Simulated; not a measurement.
Ag3SI (started from an entry of an open crystallographic database), relaxed with r2SCAN. It is trigonal, R3 (No. 146); conventional cell a = 6.921 Å, c = 8.545 Å, 23.63 Å³ an atom. Ag has 2 S at 2.54–2.58 Å and 2 I at 3.02–3.23 Å; S has 6 Ag at 2.54–2.58 Å; I has 6 Ag at 3.02–3.23 Å.

The axes x, y and z are those of this cell:
```
CELL_PARAMETERS angstrom
3.46030 1.99780 2.84840
-3.46030 1.99780 2.84840
0.00000 -3.99561 2.84840
ATOMIC_POSITIONS crystal
Ag 0.53310 0.88654 0.01893
Ag 0.01893 0.53310 0.88654
Ag 0.88654 0.01893 0.53310
S 0.03593 0.03593 0.03593
I 0.49440 0.49440 0.49440
```

Unstrained: With PBE the valence top lies at k = (0.068, 0.354, -0.406) and the conduction bottom at Γ, 0.547 eV higher; the smallest vertical gap, at Γ, is 0.969 eV. With r2SCAN the valence top lies at k = (0.068, 0.354, -0.406) and the conduction bottom at Γ, 0.967 eV higher; the smallest vertical gap, at Γ, is 1.409 eV. With HSE06 the valence top lies at k = (0.068, 0.354, -0.406) and the conduction bottom at Γ, 1.514 eV higher; the smallest vertical gap, at Γ, is 1.977 eV. Meshes: PBE 6×6×6, r2SCAN 6×6×6, HSE06 4×4×4. Strains are changes of length per length. After each strain the atoms were relaxed again with r2SCAN within the symmetry that the strain leaves, so tilts or polar shifts that break it weren't tested; points keep the names that they have in the unstrained zone. No spin polarisation and no zero-point or thermal motion.

(1) Estimate what biaxial -0.97 % in x and y, z held does to the gap.

(2) Estimate what isotropic -4.85 % on every length does to the gap.

## Answers

(1) PBE: the gap goes from 0.547 to 0.571 eV (+0.024 eV); the edges go from (0.068, 0.354, -0.406) → Γ to (0.062, 0.354, -0.396) → Γ. r2SCAN: the gap goes from 0.967 to 0.989 eV (+0.022 eV); the edges go from (0.068, 0.354, -0.406) → Γ to (0.062, 0.354, -0.396) → Γ. HSE06: the gap goes from 1.514 to 1.531 eV (+0.017 eV); the edges go from (0.068, 0.354, -0.406) → Γ to (0.062, 0.354, -0.396) → Γ. The r2SCAN energy rises by 1.6 meV an atom.

(2) PBE: the gap goes from 0.547 to 0.715 eV (+0.168 eV); the edges go from (0.068, 0.354, -0.406) → Γ to (0.042, 0.339, -0.370) → Γ. r2SCAN: the gap goes from 0.967 to 1.120 eV (+0.153 eV); the edges go from (0.068, 0.354, -0.406) → Γ to (0.042, 0.339, -0.370) → Γ. HSE06: the gap goes from 1.514 to 1.634 eV (+0.120 eV); the edges go from (0.068, 0.354, -0.406) → Γ to (0.042, 0.339, -0.370) → Γ. The r2SCAN energy rises by 94.9 meV an atom.

Spin-orbit coupling is left out, which matters wherever the heavy atoms make up the band edges.

Where an edge lies off the special points, it is a point of the mesh or the k point where a search put PBE's edge or least direct gap, reused for the other functionals, whose own edges may lie a little apart.

Coordinates of k points refer to the reciprocal vectors of the primitive cell of the runs.

The meshes of the hybrids are coarse, so their gaps aren't converged to the digits shown.

Wall time of the runs with 5 atoms in the input: PBE single point (3 runs), 5.6 to 8.2 s each; r2SCAN single point (3 runs), 13 to 15 s each; HSE06 single point (3 runs), 1.7 to 2 min each. They ran on 4 threads of Arm Neoverse V1. Launch command: `dft run input.yaml --threads 4 --pin off --max-ram 4608MiB --backend cpu --events-out ev --progress --plain --runs-dir out`. The times give a sense of scale, and aren't a controlled comparison. The hosts were shared with other jobs. The program was a development build.
